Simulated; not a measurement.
NbRu:

```
CELL_PARAMETERS angstrom
3.18400 0.00000 0.00000
0.00000 3.18400 0.00000
0.00000 0.00000 3.18400
ATOMIC_POSITIONS crystal
Ru 0.50000 0.50000 0.50000
Nb 0.00000 0.00000 0.00000
```

Base run:

| Quantity | Value |
| --- | --- |
| Program | unnamed code |
| Functional | r2SCAN |
| Potentials or basis | built-in PAW |
| Cutoff | 500 eV |
| Density cutoff | 2000 eV |
| k mesh | 8 × 8 × 8 |
| Occupations | fermi-dirac, width 0.05 eV |
| Spin | no spin polarisation |

Its results: band gap on the k mesh none (metal or under the smearing width); pressure -5.2 GPa.

**Question.** The run is repeated on the same cell with these changes: functional from r2SCAN to PBEsol; cutoff from 500 eV to 420 eV; density cutoff from 2000 eV to 1680 eV. What comes out?

**Answer.** Band gap on the k mesh none (metal or under the smearing width); pressure -9.6 GPa.

Caveats: the PAW data sets come from PBE, with cores solved anew for the run's functional, which leaves a small shift of forces and pressure.

Not every run made on this cell is shown here.

Wall times with 2 atoms in the input: PBEsol band structure, 0.55 s on 2 threads of AMD EPYC 9R45 (Zen 5); r2SCAN band structure, 4 s on 2 threads of Arm Neoverse V1. Each time covers all that its run computed. The hosts were shared with other jobs. The program was a development build.
